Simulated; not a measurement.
The elements of this relaxed trial crystal are hidden behind letters.

```
lattice vectors (Å)
   4.0807    0.0000    0.0000
  -2.0403    3.5340    0.0000
   0.0000    0.0000    3.1948
fractional positions
X 0.0000 0.0000 0.0000
Z 0.6667 0.3333 0.5000
```

All numbers below come from an electronic-structure code, DFT PBE, scalar-relativistic, plane waves, PAW. Cutoff 420 eV, Γ-centred 18×18×16 mesh (2-atom cell), Gaussian smearing of 0.10 eV, no spin polarisation.

* Space group: P-6m2 (No. 187)
* Conventional cell: a = 4.081 Å, c = 3.195 Å
* Volume per atom: 23.04 Å³
* Density: 11.63 g/cm³
* Formation energy: +0.08 eV/atom
* Gap on the 18×18×16 mesh of the 2-atom cell: 0 eV (a metal)

Energies are uncorrected and count from the elements' standard states at the same level.

**Question.** X is a p-block element of period 5 and Z is a d-block element of period 6. Which elements are they?

**Answer.** X = Te, Z = Pt, so the formula is TePt, here in the tungsten carbide type. Density times volume gives a mean mass of 11.63 × 23.04/1.6605 = 161.4 u per atom, and this set has 161.3 u. Te is surrounded by 6 Pt at 2.85 Å and 2 Te at 3.19 Å; Pt is surrounded by 6 Te at 2.85 Å and 2 Pt at 3.19 Å. Other sets within the hints have nearly the same mass, so mass alone doesn't settle it; this one was computed.

These runs have no spin–orbit coupling, which can matter for Pt and Te. A structure relaxed within its symmetry needn't be a true minimum. Another cell of TePt relaxed alike, in R-3m (a cell as deposited in COD), lies 0.41 eV/atom lower, so this cell isn't the stable form at this level.

Wall-clock times, where recorded: PBE single point (2 atoms), 2.2 s; PBE cell relaxation (3 runs, 2 to 4 atoms), 24 s to 5.2 min each. They ran on one thread of Arm Neoverse V1. Launch command: `dft run input.yaml --threads 1 --pin off --max-ram 2560MiB --backend cpu --events-out ev --progress --plain --runs-dir out`. This isn't a like-for-like benchmark. The hosts were shared with other jobs. The program was a development build.
